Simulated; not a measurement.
## Does relaxation matter for the field gradients of GaAsO4?

Start: a refined structure from the COD.

Space group P3_121 (No. 152); a = 5.0070, c = 11.3910 Å, γ = 120.00°.

```
site  Wyckoff  site symmetry       x       y       z
  Ga       3a            .2.  0.4523  0.0000  0.3333
  As       3b            .2.  0.4496  0.0000  0.8333
  O7       6c              1  0.4000  0.3150  0.3838
 O13       6c              1  0.4000  0.2930  0.8720
```

One atom of each set is listed.

Level of theory: DFT, PBE, plane waves and PAW, scalar-relativistic, 420 eV cutoff, Γ-centred 5×5×2 k-points, Fermi–Dirac smearing 0.02 eV.

The largest force at the start is 1.0 eV/Å. Relaxing the ions at fixed cell moves them by 0.071 Å at most (atom 9, O) and 0.058 Å rms.

```tsv
site	moved (Å)	first shell before	first shell after	V_zz before (10²¹ V/m²)	η before
Ga	0.024	4 O at 1.82–1.83 Å	4 O at 1.85 Å	2.18	0.93
As	0.018	4 O at 1.67–1.68 Å	4 O at 1.70–1.71 Å	-1.54	0.28
O7	0.071	1 As at 1.68 Å, 1 Ga at 1.82 Å, angle 131°	1 As at 1.71 Å, 1 Ga at 1.85 Å, angle 127°	13.70	0.47
O13	0.069	1 As at 1.67 Å, 1 Ga at 1.83 Å, angle 130°	1 As at 1.70 Å, 1 Ga at 1.85 Å, angle 126°	13.60	0.42
```

(1) What are V_zz and η after the relaxation?

Results:

(1) 

```csv
site,V_zz after,η after,change of V_zz
Ga,-1.86,0.61,–
As,-0.72,0.25,+0.82
O7,13.86,0.58,+0.16
O13,13.95,0.50,+0.35
```

The largest change of V_zz along a kept axis is on As, from -1.54 to -0.72. The whole tensor moves most on O7, by 1.36 along its most changed direction. In per cent, |V_zz| changes by -53 on As, +1 to +3 on O (all sites that start above 0.5, bar those whose gradient vanishes or changes sign or whose main axis turns by over 40°). On Ga the largest principal value lies along another axis in the second run, so the two V_zz can't be compared directly.

Time and hardware: of two timed runs behind this (inputs of 18 atoms), the shorter took 34 s of wall time and the longer 1.9 min, on one thread of Arm Neoverse V2. Launch command: `dft run input.yaml --threads 1 --pin off --max-ram 2560MiB --backend cpu --events-out ev --progress --plain --runs-dir out`. The hosts were shared, so the times are rough. The program was a development build.
